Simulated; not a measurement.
Calculated field gradients at the nuclei for La₂O₃

The cell is a computed structure from the Materials Project (it need not be an observed phase), atoms as given.

```
CELL_PARAMETERS angstrom
3.93078 0.00000 0.00000
-1.96539 3.40415 0.00000
0.00000 0.00000 6.11195
ATOMIC_POSITIONS crystal
La 0.66667 0.33333 0.75376
La 0.33333 0.66667 0.24624
O 0.66667 0.33333 0.35411
O 0.33333 0.66667 0.64589
O 0.00000 0.00000 0.00000
```

Atoms are numbered from 1 in the order listed; like atoms form one site, named after its first atom.

The numbers come from a DFT calculation (r2SCAN, plane waves and PAW, scalar-relativistic, 500 eV cutoff, Γ-centred 7×7×4 k-points, Fermi–Dirac smearing 0.02 eV).

V_zz is the principal component of the electric field gradient with the largest magnitude, η = (V_xx − V_yy)/V_zz and C_Q = eQV_zz/h. ν_Q = 3|C_Q|/[2I(2I − 1)].

La-139: I = 7/2, Q = 206.0 mb; ¹⁷O: I = 5/2, Q = -25.58 mb. Nuclear quadrupole moments: year-2017 set (Pyykkö).

```json
{"site": "La", "atoms (order as listed)": "1, 2", "first shell": "7 O at 2.36–2.72 Å", "C_Q (MHz)": "58.0", "η": "0.00", "ν_Q (MHz)": "4.14"}
{"site": "O3", "atoms (order as listed)": "3, 4", "first shell": "4 La at 2.36–2.44 Å", "C_Q (MHz)": "-0.469", "η": "0.00", "ν_Q (MHz)": "0.070"}
{"site": "O5", "atoms (order as listed)": "5", "first shell": "6 La at 2.72 Å", "C_Q (MHz)": "0.541", "η": "0.00", "ν_Q (MHz)": "0.081"}
```

An axis of threefold or higher order runs through La, O3 and O5, so V_zz lies along it and η is zero.

Without spin–orbit coupling (the program notes it for La) the gradients can shift by some per cent, and by up to a factor of two, as the program warns.

The run behind this (5 atoms in its input) needed 18 s (wall time) on one thread of Arm Neoverse V2, with a peak memory of 0.56 GiB. Command: `dft run input.yaml --threads 1 --pin off --max-ram 3072MiB --backend cpu --events-out ev --progress --plain --runs-dir out`. The host was shared, so the time is rough. The program was a development build.
